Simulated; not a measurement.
# CsCdCl$_{3}$: pressure coefficient of the gap from its deformation potential

The calculation used DFT r2SCAN, scalar-relativistic, plane waves, PAW. Cutoff 500 eV, mesh 6×6×6 in the first runs.

The relaxed cell is Pm-3m with a = 5.257 Å. An equation of state gives B0 = 35.6 GPa at V0 = 29.071 Å³/atom, and gaps on the k mesh of 2.540 eV at 28.190 Å³/atom, 2.484 eV at 29.062 Å³/atom, 2.426 eV at 29.933 Å³/atom.

Predict dE_g/dP at zero pressure, and compare with cells relaxed under pressure.

A parabola in ln V through the three points has the slope a = dE_g/d ln V = -1.91 eV at V0. Since dP = −B d ln V, dE_g/dP = −a/B = 53.6 meV/GPa. Separate runs under pressure gave gaps (over the zone) of 2.352 eV at -1.96 GPa, 2.484 eV at 0.01 GPa, 2.573 eV at 2.00 GPa, a slope of 56.0 meV/GPa at zero. The two routes agree within 2.4 meV/GPa. Compression widens this gap. Pressure coefficients of semilocal functionals are as a rule better than their gaps.

Spin-orbit coupling is left out, which matters for the bands of heavy elements.

Symmetry holds off the tilts and polar distortions that many cubic perovskites undergo.

Timing: 20 of the runs behind this (inputs of 5 atoms) needed 13 to 52 s of wall time each (median 26 s), on one thread of Arm Neoverse V1. Among them: r2SCAN single point (7 runs), 13 to 16 s each; r2SCAN cell relaxation, 33 s. This isn't a like-for-like benchmark. The hosts were shared, so the times are rough. The program was a development build.
